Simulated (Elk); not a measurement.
# MgBr2 (P-3m1) in Elk: reference runs

Reference runs on MgBr2: the cell as given and a disturbed copy.

Everything below comes from runs of Elk 11.2.3 (patched build). Logs are shortened: lines on timing, memory, paths and dates and some standing lists are left out, and cuts for length are marked.

**1. The structure**

Symmetry: P-3m1, No. 164, trigonal system. Conventional cell: a = 3.810 Å, b = 3.810 Å, c = 6.260 Å, α = 90.00°, β = 90.00°, γ = 120.00°. Br (site symmetry 3m) has 3 Mg at 2.70 Å as nearest neighbours. Mg (site symmetry -3m) has 6 Br at 2.70 Å as nearest neighbours.

**2. Single point, PBE**

The input, elk.in:

```
tasks
  0
  33
  43
  53

xctype
  20

rgkmax
  10.0

gmaxvr
  20.0

lmaxapw
  10

lmaxo
  10

nrmtscf
  1.5

nxlo
  2

lorbcnd
  .true.

nempty
  8

epspot
  1e-06

epsengy
  1e-05

maxscl
  120

stype
  3

swidth
  0.001837466

tforce
  .true.

plot3d
  0 0 0
  1 0 0
  0 1 0
  0 0 1
  20 20 32

tshift
  .false.

sppath
  './'

avec
  7.19985653482 0.00000000000 0.00000000000
  -3.59992826741 6.23525866273 0.00000000000
  0.00000000000 0.00000000000 11.82968554016

atoms
  2
  'Br.in'
  2
  0.6666666667 0.3333333333 0.7500000000   0.000 0.000 0.000
  0.3333333333 0.6666666667 0.2500000000   0.000 0.000 0.000
  'Mg.in'
  1
  0.0000000000 0.0000000000 0.0000000000   0.000 0.000 0.000

ngridk
  8 8 5
```

The input, Br.in:

```
 'Br'                                       : spsymb
 'bromine'                                  : spname
  -35.0000                                  : spzn
   145656.0816                              : spmass
  0.338062E-06    2.4000    34.9262    500    : rminsp, rmt, rmaxsp, nrmt
  12                                        : nstsp
   1   0   1   2.00000  T                   : nsp, lsp, ksp, occsp, spcore
   2   0   1   2.00000  T
   2   1   1   2.00000  T
   2   1   2   4.00000  T
   3   0   1   2.00000  T
   3   1   1   2.00000  T
   3   1   2   4.00000  T
   3   2   2   4.00000  F
   3   2   3   6.00000  F
   4   0   1   2.00000  F
   4   1   1   2.00000  F
   4   1   2   3.00000  F
   1                                        : apword
    0.1500   0  F                           : apwe0, apwdm, apwve
   0                                        : nlx
   5                                        : nlorb
   0   2                                    : lorbl, lorbord
    0.1500   0  F                           : lorbe0, lorbdm, lorbve
    0.1500   1  F
   1   2                                    : lorbl, lorbord
    0.1500   0  F                           : lorbe0, lorbdm, lorbve
    0.1500   1  F
   2   2                                    : lorbl, lorbord
    0.1500   0  F                           : lorbe0, lorbdm, lorbve
    0.1500   1  F
   2   2                                    : lorbl, lorbord
    0.1500   0  F                           : lorbe0, lorbdm, lorbve
   -2.4430   0  T
   0   2                                    : lorbl, lorbord
    0.1500   0  F                           : lorbe0, lorbdm, lorbve
   -0.7453   0  T
```

The input, Mg.in:

```
 'Mg'                                       : spsymb
 'magnesium'                                : spname
  -12.0000                                  : spzn
   44305.30466                              : spmass
  0.577350E-06    2.2000    43.7580    400    : rminsp, rmt, rmaxsp, nrmt
   5                                        : nstsp
   1   0   1   2.00000  T                   : nsp, lsp, ksp, occsp, spcore
   2   0   1   2.00000  F
   2   1   1   2.00000  F
   2   1   2   4.00000  F
   3   0   1   2.00000  F
   1                                        : apword
    0.1500   0  F                           : apwe0, apwdm, apwve
   0                                        : nlx
  5    : nlorb
   0   2                                    : lorbl, lorbord
    0.1500   0  F                           : lorbe0, lorbdm, lorbve
    0.1500   1  F
   1   2                                    : lorbl, lorbord
    0.1500   0  F                           : lorbe0, lorbdm, lorbve
    0.1500   1  F
   0   2                                    : lorbl, lorbord
    0.1500   0  F                           : lorbe0, lorbdm, lorbve
   -2.9139   0  T
   1   2                                    : lorbl, lorbord
    0.1500   0  F                           : lorbe0, lorbdm, lorbve
   -1.7134   0  T
   2   2
    0.3000   0  F
    0.3000   1  F
```

Potentials or basis: APW+lo converged.

On the command line:

```sh
$ OMP_NUM_THREADS=4 elk
```

INFO.OUT:

```text
┌─────────────────────────┐
│ Elk code version 11.2.3 │
└─────────────────────────┘

All units are atomic (Hartree, Bohr, etc.)

┌─────────────────────────────────────────────────┐
│ Ground-state run starting from atomic densities │
└─────────────────────────────────────────────────┘

Lattice vectors :
   7.199856535       0.000000000       0.000000000
  -3.599928267       6.235258663       0.000000000
   0.000000000       0.000000000       11.82968554

Reciprocal lattice vectors :
  0.8726820148      0.5038431962      -0.000000000
   0.000000000       1.007686392       0.000000000
   0.000000000      -0.000000000      0.5311371368

Unit cell volume      :    531.0696924
Brillouin zone volume :   0.4670765758

Muffin-tin inner radius fraction :   0.1000000000E-01

Nuclei treated as point charges

Species : 1 (Br)
 parameters loaded from : Br.in
 name : bromine
 nuclear charge    :   -35.00000000
 electronic charge :    35.00000000
 atomic mass :    145656.0816
 muffin-tin radius :    2.400000000
 number of radial points in muffin-tin :    749
 inner part over the whole radius :   0.9974906002E-02
 number on inner part of muffin-tin    :    536
 approximate nuclear radius :   0.7858070945E-04
 number of mesh points to nuclear radius :    272
 atomic positions (lattice), magnetic fields (Cartesian) :
  1 :  -0.33333333  0.33333333 -0.25000000    0.00000000  0.00000000  0.00000000
  2 :   0.33333333 -0.33333333  0.25000000    0.00000000  0.00000000  0.00000000

Species : 2 (Mg)
 parameters loaded from : Mg.in
 name : magnesium
 nuclear charge    :   -12.00000000
 electronic charge :    12.00000000
 atomic mass :    44305.30466
 muffin-tin radius :    2.200000000
 number of radial points in muffin-tin :    597
 inner part over the whole radius :   0.9846567034E-02
 number on inner part of muffin-tin    :    420
 approximate nuclear radius :   0.5710277704E-04
 number of mesh points to nuclear radius :    193
 atomic positions (lattice), magnetic fields (Cartesian) :
  1 :   0.00000000  0.00000000  0.00000000    0.00000000  0.00000000  0.00000000

Total number of atoms per unit cell :    3
Total muffin-tin volume :    160.4139097
 ratio of muffin-tin to unit cell volume :   0.3020581140

Spin treatment :
 spin-unpolarised

Number of Bravais lattice symmetries :   24
Number of crystal symmetries         :   12
Crystal has inversion symmetry
Real symmetric eigensolver will be used
[... 105 lines left out ...]

Energies :
 Fermi                       :    -0.28789389889535E-01
 sum of occupied eigenvalues :     -3145.4130583479
 electron kinetic            :      5543.3972707783
 core electron kinetic       :      5005.2356520614
 Coulomb                     :     -10760.080164603
 Coulomb potential           :     -8420.2061525647
 nuclear-nuclear             :     -617.71237722901
 electron-nuclear            :     -11873.851089423
 Madelung                    :     -6549.9770883204
 xc potential                :     -268.60417656157
 exchange                    :     -197.28179192183
 correlation                 :     -3.8863827119796
 electron entropic           :    -0.41830910521021E-11
 total energy                :     -5417.8510684582
[... 9 lines left out ...]
Charges :
 core                        :    38.00000000
 valence                     :    44.00000000
 interstitial                :    4.483869567
 muffin-tins (core leakage)
  species : 1 (Br)
   atom 1                    :    33.57289683     (  0.2170016008E-04)
   atom 2                    :    33.57289683     (  0.2170016008E-04)
  species : 2 (Mg)
   atom 1                    :    10.37033677     ( -0.3406489117E-06)
 total in muffin-tins        :    77.51613043
 total calculated charge     :    81.99995732
 total charge                :    82.00000000
 error                       :   0.4268075241E-04

RMS change in Kohn-Sham potential (target) :   0.3664465957     (  0.1000000000E-05)
Absolute change in total energy (target)   :    3.427971154     (  0.1000000000E-04)

[... 13 loops left out; their totals and residuals stand in TOTENERGY.OUT and RMSDVS.OUT ...]

┌──────────────────┐
│ Loop number : 16 │
└──────────────────┘

Energies :
 Fermi                       :     0.91293944960022E-01
 sum of occupied eigenvalues :     -3135.2370353025
 electron kinetic            :      5546.0734385522
 core electron kinetic       :      5006.5683221408
 Coulomb                     :     -10758.764376721
 Coulomb potential           :     -8419.7339004425
 nuclear-nuclear             :     -617.71237722901
 electron-nuclear            :     -11871.155010777
 Madelung                    :     -6548.8974264999
 xc potential                :     -261.57657341222
 exchange                    :     -197.21658029973
 correlation                 :     -3.8869425088168
 electron entropic           :    -0.41728985837536E-11
 total energy                :     -5413.7944609774
[... 9 lines left out ...]
Charges :
 core                        :    38.00000000
 valence                     :    44.00000000
 interstitial                :    4.508443100
 muffin-tins (core leakage)
  species : 1 (Br)
   atom 1                    :    33.54095097     (  0.2197487866E-04)
   atom 2                    :    33.54095097     (  0.2197487866E-04)
  species : 2 (Mg)
   atom 1                    :    10.40965496     ( -0.3406489091E-06)
 total in muffin-tins        :    77.49155690
 total calculated charge     :    81.99995668
 total charge                :    82.00000000
 error                       :   0.4331983288E-04

RMS change in Kohn-Sham potential (target) :   0.1358041391E-07 (  0.1000000000E-05)
Absolute change in total energy (target)   :   0.3981061127E-05 (  0.1000000000E-04)

Convergence targets achieved

┌──────────────────┐
│ Loop number : 17 │
└──────────────────┘

Energies :
 Fermi                       :     0.91293956040916E-01
 sum of occupied eigenvalues :     -3135.2370344988
 electron kinetic            :      5546.0734393680
 core electron kinetic       :      5006.5683225210
 Coulomb                     :     -10758.764376844
 Coulomb potential           :     -8419.7339005128
 nuclear-nuclear             :     -617.71237722901
 electron-nuclear            :     -11871.155010885
 Madelung                    :     -6548.8974265876
 xc potential                :     -261.57657335407
 exchange                    :     -197.21658029726
 correlation                 :     -3.8869425098283
 electron entropic           :    -0.41728982617520E-11
 total energy                :     -5413.7944602830
[... 9 lines left out ...]
Charges :
 core                        :    38.00000000
 valence                     :    44.00000000
 interstitial                :    4.508443111
 muffin-tins (core leakage)
  species : 1 (Br)
   atom 1                    :    33.54095096     (  0.2197487919E-04)
   atom 2                    :    33.54095096     (  0.2197487919E-04)
  species : 2 (Mg)
   atom 1                    :    10.40965496     ( -0.3406489104E-06)
 total in muffin-tins        :    77.49155689
 total calculated charge     :    81.99995668
 total charge                :    82.00000000
 error                       :   0.4331983386E-04

┌──────────────────────────────┐
│ Self-consistent loop stopped │
└──────────────────────────────┘

Wrote STATE.OUT

Warning : forces can be off the total's slope at a low rgkmax or by a GGA

Forces :
 species :    1 (Br)
  atom :    1
   Hellmann-Feynman          :     0.00000000   -0.00000000   -0.32487644
   IBS                       :    -0.00000000    0.00000000    0.33163851
   total force               :    -0.00000000    0.00000000    0.00676208
   total magnitude           :     0.00676208
  atom :    2
   Hellmann-Feynman          :    -0.00000000   -0.00000000    0.32487644
   IBS                       :     0.00000000    0.00000000   -0.33163851
   total force               :     0.00000000   -0.00000000   -0.00676208
   total magnitude           :     0.00676208
 species :    2 (Mg)
  atom :    1
   Hellmann-Feynman          :     0.00000000    0.00000000    0.00000000
   IBS                       :    -0.00000000    0.00000000   -0.00000000
   total force               :    -0.00000000    0.00000000    0.00000000
   total magnitude           :     0.00000000
```

It took 6.1 min on 4 threads of Arm Neoverse N1, shared host; peak memory 0.62 GiB.

Results:

| Item | Value |
| --- | --- |
| Free energy | -147316.8521 eV |
| Largest force | 0.348 eV/Å |
| Band gap on the k mesh | 4.27 eV, direct |

Forces in eV/Å, atoms in the order of the input:
```
Br   0.000  0.000  0.348
Br   0.000  0.000 -0.348
Mg   0.000  0.000  0.000
```

Caveat: an odd mesh through Γ misses points on the zone boundary, where band edges often lie; the cell's inner coordinates are idealised or old, which leaves forces on the atoms; forces at this basis size can be off by some per cent.

**3. Single point, PBE (atoms moved at random, drawn with an rms of 0.05 Å)**

The input, elk.in:

```
tasks
  0

xctype
  20

rgkmax
  10.0

gmaxvr
  20.0

lmaxapw
  10

lmaxo
  10

nrmtscf
  1.5

nxlo
  2

lorbcnd
  .true.

nempty
  8

epspot
  1e-06

epsengy
  1e-05

maxscl
  120

stype
  3

swidth
  0.001837466

tforce
  .true.

sppath
  './'

avec
  7.19985653482 0.00000000000 0.00000000000
  -3.59992826741 6.23525866273 0.00000000000
  0.00000000000 0.00000000000 11.82968554016

atoms
  2
  'Br.in'
  2
  0.6549160000 0.3259230000 0.7523520000   0.000 0.000 0.000
  0.3241650000 0.6640810000 0.2571810000   0.000 0.000 0.000
  'Mg.in'
  1
  0.0017670000 0.0069860000 -0.0037760000   0.000 0.000 0.000

ngridk
  8 8 5
```

Br.in is that of step 2.

Mg.in is that of step 2.

Potentials or basis: APW+lo converged.

On the command line:

```sh
$ OMP_NUM_THREADS=4 elk
```

Wall time 75 min (4 threads of Arm Neoverse N1, shared host); peak memory 0.88 GiB.

The run converged. Its results:

```
Free energy            : -147316.8276 eV
Largest force          : 0.614 eV/Å
Band gap on the k mesh : 4.17 eV, direct
```

Forces on the atoms (eV/Å):
```
Br   0.045  0.080  0.251
Br   0.022  0.027 -0.613
Mg  -0.067 -0.107  0.361
```

Levels at points of the mesh, in eV from the valence-band top:
| k point | band 18 | band 19 | band 20 | band 21 | band 22 | band 23 | band 24 | band 25 | band 26 |
| --- | --- | --- | --- | --- | --- | --- | --- | --- | --- |
| (0.00, 0.00, 0.00) | -0.56 | -0.52 | -0.05 | -0.02 | 0.00 | 4.17 | 5.99 | 8.96 | 9.01 |
| (0.50, 0.00, 0.00) | -2.66 | -1.90 | -1.30 | -0.93 | -0.43 | 5.36 | 6.50 | 6.81 | 8.87 |
| (0.00, 0.50, 0.00) | -2.68 | -1.88 | -1.32 | -0.96 | -0.43 | 5.36 | 6.48 | 6.88 | 8.87 |
| (0.50, 0.50, 0.00) | -2.67 | -1.90 | -1.31 | -0.93 | -0.43 | 5.36 | 6.48 | 6.83 | 8.88 |

Caveat: an odd mesh through Γ misses points on the zone boundary, where band edges often lie; the cell's inner coordinates are idealised or old, which leaves forces on the atoms; forces at this basis size can be off by some per cent.
